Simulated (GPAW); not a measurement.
Ta2Se:

```xyz
6
Lattice="3.3750 0.0000 0.0000 0.0000 3.3750 0.0000 0.0000 0.0000 9.8320" Properties=species:S:1:pos:R:3 pbc="T T T"
Ta    0.0000    1.6875    9.0690
Ta    1.6875    0.0000    0.7630
Ta    0.0000    1.6875    2.4059
Ta    1.6875    0.0000    7.4261
Se    0.0000    1.6875    6.2286
Se    1.6875    0.0000    3.6034
```

Program: GPAW 26.7.0. Alike in all runs: task band structure; no spin polarisation; cell as given; k mesh 5 × 5 × 2; cutoff (eV) 600; smearing fermi-dirac 0.05 eV; the mesh is coarse, so values aren't converged.

Problem. Order these runs on this cell by their pressure, lowest first.
A. level PBEsol; potentials or basis PAW data sets generated in the run's folder for this functional, pw
B. level r2SCAN; potentials or basis GPAW PAW data sets (gpaw-data 1.2.1), pw
C. level LDA; potentials or basis the program's PAW data sets (release 1.2.1) made for this functional, pw

Solution. C (-6.8 GPa), A (-2.7 GPa), B (1.5 GPa).

Caveats: all runs use coarse meshes; the PAW data sets were made with another functional, which shifts forces and pressure a little (some runs).

Not every run made on this cell is shown here.

Wall time of the runs with 6 atoms in the input: PBEsol band structure, 4.1 min; LDA band structure, 4.5 min; r2SCAN band structure, 8.2 min. They ran on one thread of Arm Neoverse V2. The times give a sense of scale, and aren't a controlled comparison. The hosts were shared with other jobs.
